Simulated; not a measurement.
Computed with an electronic-structure code, DFT PBE, scalar-relativistic, plane waves, PAW. All cells share a 420 eV cutoff and Γ-centred k meshes spaced at most about 0.3 Å⁻¹ (about 0.25 or finer for metals, 2π included). No spin polarisation.

Temperature and zero-point effects are left out.

Two forms of GeBi₃ were relaxed alike.

A.

```xyz
4
Lattice="0.0000 3.8703 3.8703 3.8703 0.0000 3.8703 3.8703 3.8703 0.0000" Properties=species:S:1:pos:R:3 pbc="T T T"
Ge    0.0000    0.0000    0.0000
Bi    1.9352    1.9352    1.9352
Bi    5.8055    5.8055    5.8055
Bi    3.8703    3.8703    3.8703
```

B.

```xyz
8
Lattice="5.3177 0.0000 0.0000 -2.6589 4.6053 0.0000 0.0000 0.0000 9.7860" Properties=species:S:1:pos:R:3 pbc="T T T"
Ge    0.0000    3.0702    2.4465
Ge    2.6589    1.5351    7.3395
Bi    0.0000    0.0000    2.4465
Bi    0.0000    0.0000    7.3395
Bi    0.0000    3.0702    5.6008
Bi    2.6589    1.5351    0.7078
Bi    0.0000    3.0702    9.0782
Bi    2.6589    1.5351    4.1852
```

**Question.** Which form is favoured at zero pressure, and by what margin per atom?

**Answer.** They are level within the accuracy (1 meV/atom apart, with A the lower in these runs). A has the BiF3 (D0_3) type, space group Fm-3m (No. 225), 29.0 Å³/atom and no gap on its mesh; B has the anti-Na3As type, space group P6_3/mmc (No. 194), 30.0 Å³/atom and no gap. Counting Bi atoms around Ge (those within 1.25 times the shortest such distance or 1.15 times the sum of covalent radii; a plus sign parts nearer from farther groups; the shortest distance is added where it is long for a bond), A has Ge 8+6 from 3.4 Å and B has Ge 5+6. Even the lower one lies +0.24 eV/atom against the reference forms of the elements (uncorrected), so neither is stable at this level. Origin: A, reached from a Materials Project cell; B, invented.

The k mesh leaves some 4 meV/atom of noise in the energy of each metallic cell. These runs have no spin–orbit coupling, which can matter for Bi. Cells relaxed within their symmetry can be saddle points.
